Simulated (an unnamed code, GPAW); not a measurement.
Given: the input of a run of the unnamed code on CsI. The cell comes from a database or a generator and needn't be the stable form of this composition.

Contents of input.yaml:

```yaml
crystal:
  lattice:
    - [0.0, 3.905081252, 3.905081252]
    - [3.905081252, 0.0, 3.905081252]
    - [3.905081252, 3.905081252, 0.0]
  atoms:
    - { symbol: Cs, position: [0.0, 0.0, 0.0] }
    - { symbol: I, position: [0.5, 0.5, 0.5] }
kpoints:
  mp_grid: { grid: [6, 6, 6] }
scf:
  occupations: { method: fermi_dirac, width: 0.02 }
hamiltonian:
  xc: pbesol
  dispersion: d3bj
  pseudopotentials: { kind: all_electron, lapw: { basis_error: 0.001 } }
output:
  forces: true
  stress: true
  eigenvalues: true
```

Potentials or basis: all-electron LAPW, scalar-relativistic.

The run is started by

```console
$ dft run input.yaml --threads 1 --pin off --max-ram 3072MiB --backend cpu --events-out ev --progress --plain --runs-dir out
```

Question: What does the same run look like in GPAW 26.7.0 (ASE script)? Potentials or basis there: PAW data sets generated for this functional, cutoff 600 eV.

Answer: As run (cutoffs and basis follow the program's own potentials, and thresholds, step limits or extra output files can differ):

Contents of run.py:

```python
from ase import Atoms
from ase.calculators.mixing import SumCalculator
from ase.dft.bandgap import bandgap
from ase.io import write
from ase.units import GPa
from dftd3.ase import DFTD3
from gpaw import GPAW, PW, setup_paths

setup_paths.insert(0, '.')

atoms = Atoms(['Cs', 'I'],
              cell=[[0.0, 3.905081252, 3.905081252],
                    [3.905081252, 0.0, 3.905081252],
                    [3.905081252, 3.905081252, 0.0]],
              scaled_positions=[[0.0, 0.0, 0.0],
                                [0.5, 0.5, 0.5]],
              pbc=True)

calc = GPAW(mode=PW(600),
            xc='PBEsol',
            kpts={'size': (6, 6, 6), 'gamma': True},
            occupations={'name': 'fermi-dirac', 'width': 0.02},
            nbands=16,
            convergence={'density': 1e-05, 'energy': 1e-05},
            maxiter=150,
            txt='gpaw.txt')
atoms.calc = SumCalculator([calc, DFTD3(method='pbesol', damping='d3bj')])
energy = atoms.get_potential_energy()
forces = atoms.get_forces()
stress = atoms.get_stress()
calc.write('gs.gpw')
write('result.traj', atoms)
print(f'Energy: {energy:.6f} eV')
print('Forces (eV/A):')
print(forces.round(4))
print('Stress (GPa):', (stress / GPa).round(3))
print('Fermi level:', round(calc.get_fermi_level(), 4), 'eV')
print(f'Gap: {bandgap(calc)[0]:.4f} eV, direct: {bandgap(calc, direct=True)[0]:.4f} eV')
```

Potentials or basis: PAW data sets generated in the run's folder for this functional, pw.

Run with:

```sh
$ gpaw-setup -f PBEsol Cs I
$ OMP_NUM_THREADS=1 python run.py
```

Both were run:

|  | unnamed code | GPAW |
| --- | --- | --- |
| Pressure | -1.2 GPa | -1.2 GPa |

Where the unnamed code's input types no cutoff or centring, it takes its own default and a Γ-centred mesh.

Pressure is positive in compression.

Wall time with 2 atoms in the input: PBEsol+D3(BJ) single point in the unnamed code, 4.1 s on one thread of Arm Neoverse V1. Time covers all that its run computed. The hosts were shared, and the unnamed code was a development build.
